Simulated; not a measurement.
## Ba: competing structures

Level of theory: DFT PBEsol, scalar-relativistic, plane waves, PAW. Settings: cutoff 420 eV, Γ-centred meshes no coarser than 0.19 Å⁻¹ for metals and 0.3 Å⁻¹ for insulators (2π included), Gaussian smearing.

These are static lattice energies at zero pressure. Larger cells and other orderings weren't all tried, so the list isn't exhaustive. For metals, differences of a few meV/atom aren't resolved. No run is spin-polarised.

```csv
#,started from,space group,atoms,V (Å³/atom),ΔE (meV/atom),gap on mesh (eV)
1,bcc type,Im-3m (No. 229),1,57.8,0,0.00
2,hcp type,P6_3/mmc (No. 194),2,57.8,12,0.00
3,samarium (9R) type,R-3m (No. 166),3,58.4,17,0.00
4,database cell,Fm-3m (No. 225),1,58.6,17,0.00
5,dhcp type,P6_3/mmc (No. 194),4,58.5,18,0.00
6,beta-tungsten (A15) type,Pm-3n (No. 223),8,59.0,47,0.00
7,omega type,P6/mmm (No. 191),3,58.6,54,0.00
8,"lonsdaleite type, changed",P6_3/mmc (No. 194),4,57.8,102,0.00
9,"alpha-gallium type, changed",Fmmm (No. 69),2,57.7,108,0.00
10,database cell,I4/mcm (No. 140),4,58.6,133,0.00
11,beta-tin type,I4_1/amd (No. 141),2,54.2,156,0.00
12,database cell,P6/mmm (No. 191),1,56.5,170,0.00
13,simple cubic type,Pm-3m (No. 221),1,55.4,291,0.00
14,"graphite type, changed",P6_3/mmc (No. 194),4,56.3,484,0.00
15,"alpha-boron type, changed",R-3m (No. 166),12,64.6,494,0.00
16,database cell,P6/mmm (No. 191),2,72.2,774,0.00
17,diamond type,Fd-3m (No. 227),2,50.8,862,0.00
```

The lowest structure: Space group Im-3m (No. 229), cubic, a = 4.872 Å. Around Ba lie 8 Ba at 4.22 Å and 6 Ba at 4.87 Å.

```cif
data_structure
_symmetry_space_group_name_H-M 'Im-3m'
_symmetry_Int_Tables_number 229
_cell_length_a 4.8724
_cell_length_b 4.8724
_cell_length_c 4.8724
_cell_angle_alpha 90.000
_cell_angle_beta 90.000
_cell_angle_gamma 90.000
_cell_volume 115.67
loop_
_atom_site_label
_atom_site_type_symbol
_atom_site_symmetry_multiplicity
_atom_site_Wyckoff_symbol
_atom_site_fract_x
_atom_site_fract_y
_atom_site_fract_z
_atom_site_occupancy
Ba1 Ba 2 a 0.00000 0.00000 0.00000 1
```

The second: Space group P6_3/mmc (No. 194), hexagonal, a = 4.337 Å, c = 7.100 Å. Ba has 12 Ba at 4.34 Å.

(1) Which structure would take over first under pressure, if all were incompressible?

Results:

(1) Number 11, I4_1/amd (No. 141), has the least ΔE/ΔV: 156 meV/atom over 57.84 − 54.17 Å³/atom, about 6.8 GPa. This crude estimate ignores compression.

Time and hardware: 28 of the runs behind this (PBEsol cell relaxation) needed 2.4 s to 4.2 min of wall time each (median 15 s), on 1 to 4 threads of Arm Neoverse V1 or Intel Xeon Platinum 8488C (Sapphire Rapids), where recorded. Some hosts were shared with other jobs. The program was a development build.
